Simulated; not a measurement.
## AlAs: the effect of functional

Crystal: AlAs.

```
CELL_PARAMETERS angstrom
0.00000 2.64846 2.64846
2.64846 0.00000 2.64846
2.64846 2.64846 0.00000
ATOMIC_POSITIONS crystal
As 0.00000 0.00000 0.00000
Al 0.50000 0.50000 0.50000
```

Measurements of this composition are mostly on another form, of space group No. 216.

Alike in all runs:

* Program: an electronic-structure code
* Task: band structure
* Potentials or basis: all-electron LAPW, scalar-relativistic
* Cutoff: 208 eV (chosen from the basis error)
* Basis error allowed: 0.001 eV/atom
* k mesh: 9 × 9 × 9
* Occupations: fermi-dirac, width 0.05 eV
* Spin: no spin polarisation

| functional | pressure (GPa) |
| --- | --- |
| PBE | 0.2 |
| LDA | -4.2 |
| PBEsol | ? |

Problem. What does the run with functional PBEsol give?

Solution. Pressure -2.4 GPa.

Wall-clock times with 2 atoms in the input: LDA band structure, 8.7 s; PBE band structure, 9 s; PBEsol band structure, 9.6 s. They ran on one thread of Arm Neoverse V1. Each time covers all that its run computed. The hosts were shared, and the program was a development build.
